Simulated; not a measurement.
Crystal: HgS.

```
Hg S
1.0
     0.00000    2.79076    2.79076
     2.79076    0.00000    2.79076
     2.79076    2.79076    0.00000
Hg S
1 1
Direct
  0.00000 0.00000 0.00000
  0.50000 0.50000 0.50000
```

Measurements of this composition are mostly on another form, of space group No. 152.

```yaml
Program: an electronic-structure code
Task: relaxation of cell and atoms
Functional: PBEsol0
Potentials_or_basis: built-in PAW
Cutoff: "420 eV (not typed: the program's choice for these potentials)"
k_mesh: 4 × 4 × 4
Occupations: fermi-dirac, width 0.05 eV
Spin: no spin polarisation
```

At the start: volume 21.74 Å³/atom.

Problem. Where does the relaxation end?

Solution. It ends after 6 steps and the volume is 20.13 Å³/atom (-7.4 %); space group Fm-3m (No. 225, to 0.05 Å).

Step by step:
| step | energy change (eV) | largest force (eV/Å) | volume (Å³) |
| --- | --- | --- | --- |
| 1 | 0.0000 | 0.0000 | 43.47 |
| 2 | -0.0143 | 0.0000 | 37.95 |
| 3 | -0.0542 | 0.0000 | 40.71 |
| 4 | -0.0557 | 0.0000 | 40.31 |
| 5 | -0.0557 | 0.0000 | 40.26 |
| 6 | -0.0542 | 0.0000 | 40.26 |

Final structure:
```
Hg S
1.0
     0.00000    2.72036    2.72036
     2.72036    0.00000    2.72036
     2.72036    2.72036    0.00000
Hg S
1 1
Direct
  0.00000 0.00000 0.00000
  0.50000 0.50000 0.50000
```

Caveat: the k mesh is coarse (spacing up to 0.49 Å⁻¹), so the values aren't converged, least of all with exact exchange; the plane-wave basis is chosen anew once the cell has moved, so the energies of steps on either side of that aren't comparable; the PAW data sets come from PBE, with cores solved anew for the run's functional, which leaves a small shift of forces and pressure.

Timing: the PBEsol0 cell relaxation behind this (2 atoms in its input) needed 34 s of wall time on 2 threads of Arm Neoverse V1, with a peak memory of 0.64 GiB. Launch command: `dft run input.yaml --threads 2 --pin off --max-ram 5632MiB --backend cpu --events-out ev --progress --plain --runs-dir out`. The host was shared, and the program was a development build.
